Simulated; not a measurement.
Crystal: MgTe.

```
Te Mg
1.0
     0.00000    2.97240    2.97240
     2.97240    0.00000    2.97240
     2.97240    2.97240    0.00000
Te Mg
1 1
Direct
  0.50000 0.50000 0.50000
  0.00000 0.00000 0.00000
```

The cell comes from a database or a generator and needn't be the stable form of this composition.

Below is the output of the program for this cell. Logs are shortened: lines on timing, memory, paths and dates and some standing lists are left out, and cuts for length are marked.

```text
Warning: RAYON_NUM_THREADS=2 ignored (pool sized by the plan → 2); use --threads N
Engine: dft, aarch64-unknown-linux-gnu
Pseudopotentials: kind: paw
Pseudopotential: Te, paw, valence charge 16, recommended cutoff 420 eV (normal), Te.paw
Pseudopotential: Mg, paw, valence charge 10, recommended cutoff 420 eV (normal), Mg.paw
Functional definition: PBE
  parameter kappa = 0.804
  parameter beta = 0.06672455060314922
  exchange = pbe_x(kappa = kappa, mu = beta*pi^2/3)
  correlation = pbe_c(beta = beta)
Crystal: 2 atoms, lattice volume = 52.523 Å³
Basis set: ecut = 420 eV, 965 PW (Γ), exchange–correlation on 60×60×60 points (8 copies of the dense FFT grid, shifted against one another)
Bands: 17, of which v1, the nominal top of the filled ones, is band 13 counted from 1 (12 counted from 0)
Symmetry: 48 space group operations
Space group: Fm-3m (ITA 225), of the structure as read, at distance tolerance 3.7e-5 Å
k-points: 16 of 216
Non-local potential: Te, projectors of the file, l = 0: 2, l = 1: 2, l = 2: 2, l = 3: 2
Non-local potential: Mg, projectors of the file, l = 0: 3, l = 1: 2, l = 2: 1
PAW form: soft (Blöchl's): semilocal exchange-correlation on the pseudo side does not see the compensation charge
PAW one-centre angular grid: Te, 590 points (default); XC on 64 Gauss nodes
PAW one-centre angular grid: Mg, 110 points (default); XC on 64 Gauss nodes
Initial density: superposition of atomic densities (neutral atoms: chi_scale 0, normalization atom), corrected by the library's trained network
Initial wavefunctions: pseudopotential atomic-orbital guess
Functional: x = pbe(κ = 0.804, μ = 0.2195149727645171), c = pbe(β = 0.06672455060314922)
[... 72 lines left out ...]
  E_xc         = -153.798539
  E_vxc        = -142.318722  (∫ρ·V_xc dr)
  E_paw        = -4956.004299  (= ΣΔE_a)
  E_vpaw       = -410.408641  (= ΣTr[D̂ρ^β])
  E_aug_tail   = -0.000232  (compensation charges beyond the density's cutoff)
  E_ewald      = -2399.127781
  E_smearing   = -0.000000  (= −TS)
  E_closure    = -0.000000  (closes the sum)
  Σ components = -8905.384428   (vs F -8905.384428, Δ=0.00e0)
--- Forces (eV/Å), atoms counted from 1 ---
  atom   1  Te     0.00000000    -0.00000000    -0.00000000
  atom   2  Mg    -0.00000000     0.00000000     0.00000000
  max |Σ_I F_I| component: 2.33e-29 eV/Å
--- Stress (GPa, compression-positive) ---
        0.775134      -0.000000      -0.000000
       -0.000000       0.775134      -0.000000
        0.000000      -0.000000       0.775134
  P = ⅓ Tr σ = 0.7751 GPa (7.751 kbar)
--- Band table (eV; the first three rows and the last of 16) ---
  k-point 0: bands = ["-68.4177", "-35.1706", "-35.1706", "-35.1706", "-28.0159", "-28.0159", "-28.0049", "-28.0049", "-28.0049", "-3.7290", "7.6961", "7.6961", "7.6961", "9.8942", "13.7242", "13.7242", "13.7242"]
  k-point 1: bands = ["-68.4177", "-35.1709", "-35.1707", "-35.1707", "-28.0158", "-28.0158", "-28.0047", "-28.0045", "-28.0045", "-3.5027", "5.8914", "7.5453", "7.5453", "11.0338", "13.6636", "13.7065", "13.7065"]
  k-point 2: bands = ["-68.4176", "-35.1714", "-35.1708", "-35.1708", "-28.0156", "-28.0156", "-28.0044", "-28.0038", "-28.0038", "-2.9502", "3.7720", "7.2926", "7.2926", "11.0331", "12.5804", "12.5804", "14.1231"]
  k-point 15: bands = ["-68.4176", "-35.1714", "-35.1711", "-35.1711", "-28.0165", "-28.0149", "-28.0048", "-28.0030", "-28.0021", "-2.2240", "4.0073", "5.0563", "5.1291", "10.0002", "12.4848", "14.1689", "15.9972"]
--- Elastic constants: 2 strain directions × 2 members + reference (group order 48) ---
  dense FFT box of the reference and of every strained cell: 30×30×30
  strains applied: 11, 23; error gains: componentwise 1.00 (the most a stress slope's error grows in a printed constant), spectral 1.73 (1 for all six strains in a standard setting)
  C = ∂σ_k/∂η_j (tension-positive GPa; Voigt order 11 22 33 23 13 12):
        95.433     26.425     26.425      0.000      0.000     -0.000
        26.425     95.433     26.425     -0.000      0.000     -0.000
        26.425     26.425     95.433     -0.000     -0.000     -0.000
         0.000     -0.000     -0.000     30.651      0.000     -0.000
         0.000     -0.000     -0.000     -0.000     30.651     -0.000
         0.000     -0.000      0.000     -0.000     -0.000     30.651
  reference stress σ⁰ (GPa):     -0.775     -0.775     -0.775      0.000      0.000      0.000
  C* (energy form; C + prestress term) asymmetry max|C*_kj − C*_jk| = 3.553e-15 GPa — a small one proves nothing (zero by symmetry where the batch's group is 432, −43m or m−3m); a large one is finite-difference/SCF noise where every solve meets its electron count
  moduli (Voigt/Reuss/Hill, GPa): K = 49.43/49.43/49.43   G = 32.19/32.08/32.14   E = 79.24   ν = 0.233
  mechanically stable: yes (min eigenvalue of sym C = 30.65 GPa)
  strain η (Voigt 11):  stress-route row diagonal C_11 = 95.43 GPa, energy-path curvature d²(F+E_count+ΔE)/dδ²/Ω₀ = 95.66 GPa
         δ    σ_11 (GPa)             F (eV)   n_scf  n_hpsi   n_pw
    -2.000e-3      -0.9681       -8905.3838603       7    9076   1034   relax 0 steps, max|allowed force component| 1.97e-31 eV/Å
     2.000e-3      -0.5864       -8905.3848776       7    9490   1036   relax 0 steps, max|allowed force component| 1.90e-29 eV/Å
  strain η (Voigt 23):  stress-route row diagonal C_44 = 30.65 GPa, energy-path curvature d²(F+E_count+ΔE)/dδ²/Ω₀ = 31.27 GPa
         δ    σ_23 (GPa)             F (eV)   n_scf  n_hpsi   n_pw
    -2.000e-3      -0.0613       -8905.3844096       7   13902   1034   relax 0 steps, max|allowed force component| 5.98e-29 eV/Å
     2.000e-3       0.0613       -8905.3844096       6   11959   1034   relax 0 steps, max|allowed force component| 4.81e-29 eV/Å
```

Task: What input gives this log?

Result: Elastic constants with PBE, no spin polarisation. The files as run (others can give the same):

input.yaml
```yaml
crystal:
  lattice:
    - [0.0, 2.97239522, 2.97239522]
    - [2.97239522, 0.0, 2.97239522]
    - [2.97239522, 2.97239522, 0.0]
  atoms:
    - { symbol: Te, position: [0.5, 0.5, 0.5] }
    - { symbol: Mg, position: [0.0, 0.0, 0.0] }
hamiltonian:
  xc: pbe
  pseudopotentials: { kind: paw }
kpoints:
  mp_grid: { grid: [6, 6, 6] }
scf:
  occupations: { method: fixed }
output:
  forces: true
  stress: true
elastic:
  mode: relaxed_ion
  stencil: two_point
```

Potentials or basis: built-in PAW.
Launch:
```console
$ dft run input.yaml --threads 2 --pin off --max-ram 5632MiB --backend cpu --events-out ev --progress --plain --runs-dir out
```

Caveat: spin-orbit coupling is left out, which moves the levels of the heavy elements.

Time and hardware: the PBE elastic-constant run behind this (2 atoms in its input) needed 4.8 s on 2 threads of Arm Neoverse V1, with a peak memory of 0.34 GiB. The host was shared, so the time is rough. The program was a development build.
